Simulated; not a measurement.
**What settings do to one calculation: F started on a S site in 1H monolayer WS2, 12 atoms, charge 0**

unnamed code (PAW, plane waves), atoms fixed. The base input:

```yaml
crystal:
  lattice:
    - [6.290673, 0.000000, 0.000000]
    - [-3.145336, 5.447883, 0.000000]
    - [0.000000, 0.000000, 18.000000]
  atoms:
    - { symbol: W, position: [0.161299, 0.333091, 0.502419], spin: 0.25 }
    - { symbol: W, position: [0.157971, 0.830446, 0.499212], spin: 0.25 }
    - { symbol: W, position: [0.664116, 0.337822, 0.500840], spin: 0.25 }
    - { symbol: W, position: [0.656567, 0.843259, 0.499763] }
    - { symbol: F, position: [0.320925, 0.168335, 0.588621], spin: 0.25 }
    - { symbol: S, position: [0.340489, 0.670266, 0.587466] }
    - { symbol: S, position: [0.826847, 0.160790, 0.582415] }
    - { symbol: S, position: [0.834915, 0.668126, 0.588829] }
    - { symbol: S, position: [0.344485, 0.184448, 0.413395] }
    - { symbol: S, position: [0.338742, 0.668432, 0.416401] }
    - { symbol: S, position: [0.832239, 0.164021, 0.416155] }
    - { symbol: S, position: [0.828668, 0.658423, 0.412795] }
kpoints:
  mp_grid: { grid: [2, 2, 1] }
hamiltonian:
  xc: pbesol
magnetization:
  spin_polarized: true
scf:
  occupations: { method: fermi_dirac, width: 0.01 }
output:
  forces: true
  eigenvalues: true
  stress: true
  populations: true
```

Command:

```sh
dft run in.yaml --threads 7 --pin off --max-ram 13300MiB --runs-dir r --events-out ev --progress --plain
```

It converged in 17 iterations and 9.8 s of wall time on 7 threads of a Neoverse-V2 processor, on a host shared with other runs; peak host memory 1.8 GiB; largest force component 3.02 eV/Å, pressure -0.17 GPa. The cutoff was the default, 420 eV. The base isn't a converged reference: it has few k points, and its atoms are unrelaxed. Each run below changes the keys shown and caps the iterations.

| run | changed | ending | iterations | free energy less the base (meV per atom) | rms change of forces (eV/Å) | change of pressure (GPa) | wall time (s, shared host) |
| --- | --- | --- | --- | --- | --- | --- | --- |
| 1 | max_iter 70, total_charge -2 | converged | 18 | other zero | 0.624 | 0.16 | 9.2 CPU |
| 2 | mixing algorithm linear, max_iter 60 | refused | – | – | – | – | – |
| 3 | ecutrho_ratio 3, max_iter 100 | converged | 17 | 0.0 | 0.000 | 0.00 | 7.4 CPU |
| 4 | ecutwfc 350 eV, occupations tetrahedron, max_iter 60 | converged | 30 | 7.6 | 0.125 | -0.03 | 8.8 CPU |
| 5 | dispersion rvv10, max_iter 100 | refused | – | – | – | – | – |
| 6 | initial_magnetization 1, xc rpbe, mixing algorithm linear, max_iter 100 | refused | – | – | – | – | – |
| 7 | xc_grid 1 (2 is the default), xc pbe0, max_iter 90 | converged | 101 | other zero | 0.152 | 0.10 | 300 CPU |
| 8 | max_iter 6 | not converged | – | – | – | – | – |

«Other zero»: another functional, charge or dispersion term moves the zero of energy, so the difference says nothing of accuracy.

Runs with exact exchange count the iterations of all their loops.

Question: Which changes leave the result alone, and which of the same physical model moves the forces most?

Answer: The forces move by under 0.002 eV/Å in run 3. Run 4 (ecutwfc 350 eV, occupations tetrahedron, max_iter 60) moves them most among the runs with the same functional, charge and dispersion term, by 0.125 eV/Å.

Question: Why did some runs give no result?

Answer: - run 2: YAML parse error: error: line 28 column 24: unknown variant `linear`, expected one of auto, anderson, broyden, msr1
- run 5: inconsistent input (hamiltonian.dispersion, hamiltonian.xc): `dispersion: rvv10` has no transferable b for PBE exchange — Sabatini et al. (2013) fitted b=6.3 to rPW86, and the PBE refits of Peng & Perdew (2017) are task-dependent (b=6.6 S22 / b=10.0 layered). …
- run 6: YAML parse error: error: line 29 column 24: unknown variant `linear`, expected one of auto, anderson, broyden, msr1
- run 8: did not converge after 6 iterations: dr2 = 3.39e-3 (threshold 1.00e-7), under the density mixer `msr1`, which `scf.mixing.algorithm: auto` chose by the deck's other keys (type `scf.mixing.algorithm: msr1` to keep it);
